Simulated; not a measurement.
Li₃Bi (Fm-3m): G0W0 against its settings

Li₃Bi (Fm-3m) from a database structure, relaxed with r2SCAN; one-shot G0W0 without spin-orbit coupling. No spin polarisation and no zero-point or thermal motion.

```cif
data_structure
_symmetry_space_group_name_H-M 'Fm-3m'
_symmetry_Int_Tables_number 225
_cell_length_a 6.7014
_cell_length_b 6.7014
_cell_length_c 6.7014
_cell_angle_alpha 90.000
_cell_angle_beta 90.000
_cell_angle_gamma 90.000
_cell_volume 300.95
loop_
_atom_site_label
_atom_site_type_symbol
_atom_site_symmetry_multiplicity
_atom_site_Wyckoff_symbol
_atom_site_fract_x
_atom_site_fract_y
_atom_site_fract_z
_atom_site_occupancy
Li1 Li 8 c 0.25000 0.25000 0.75000 1
Li2 Li 4 b 0.50000 0.00000 0.00000 1
Bi1 Bi 4 a 0.00000 0.00000 0.00000 1
```

Gaps are read over the mesh points alone. G0W0 here is at a finite number of bands, screening cutoff and k mesh, not at the basis limit.
```
 start       potentials      frequency model   mesh  empty bands  screening cutoff (eV)  Kohn-Sham gap (eV)  G0W0 gap (eV)
r2SCAN              PAW  contour deformation  4×4×4          224                    120                0.76           1.04
r2SCAN              PAW  contour deformation  4×4×4          557                    220                0.76           1.10
r2SCAN              PAW  contour deformation  4×4×4         1024                    300                0.76           1.12
 HSE06              PAW  contour deformation  4×4×4          557                    220                0.82           1.12
   PBE              PAW  contour deformation  4×4×4          557                    220                0.36           0.90
  PBE0              PAW  contour deformation  4×4×4          557                    220                1.43           1.29
r2SCAN              PAW     Godby-Needs pole  4×4×4          557                    220                0.76           1.10
r2SCAN              PAW  contour deformation  6×6×6          122                     80                0.77           0.98
r2SCAN  norm-conserving  contour deformation  4×4×4          557                    220                0.76           1.14
```

G0W0 moves the gap on the mesh from 0.76 eV (r2SCAN) to 1.12 eV (Γ to X). Renormalisation factors Z lie between 0.73 and 0.77.

Raising bands and cutoff together moves the gap by +0.06 eV (120 to 220 eV), then +0.02 eV (220 to 300 eV); the last step is small, which bounds nothing strictly. Starting from HSE06 (0.82 eV against r2SCAN's 0.76 eV) gives 1.12 eV, +0.02 eV from G0W0@r2SCAN at the same screening cutoff. Starting from PBE (0.36 eV against r2SCAN's 0.76 eV) gives 0.90 eV, -0.20 eV from G0W0@r2SCAN at the same screening cutoff. Starting from PBE0 (1.43 eV against r2SCAN's 0.76 eV) gives 1.29 eV, +0.19 eV from G0W0@r2SCAN at the same screening cutoff. The Godby-Needs plasmon pole differs from contour deformation by 0.00 eV. Norm-conserving potentials (wave cutoff 1034 eV against 500 eV) shift the quasiparticle gap by +0.04 eV and the r2SCAN gap by 0.00 eV. r2SCAN runs take a wave cutoff of 500 eV.

The program warns that the k mesh is coarse for exact exchange in some of these runs, so their gaps aren't converged.

Time and hardware: 9 timed runs behind this (inputs of 4 atoms) needed 5.5 to 34 s of wall time each (median 14 s), on one NVIDIA H100 GPU, with 2 threads of AMD EPYC 7R13 (Zen 3). The hosts were shared, and the program was a development build.
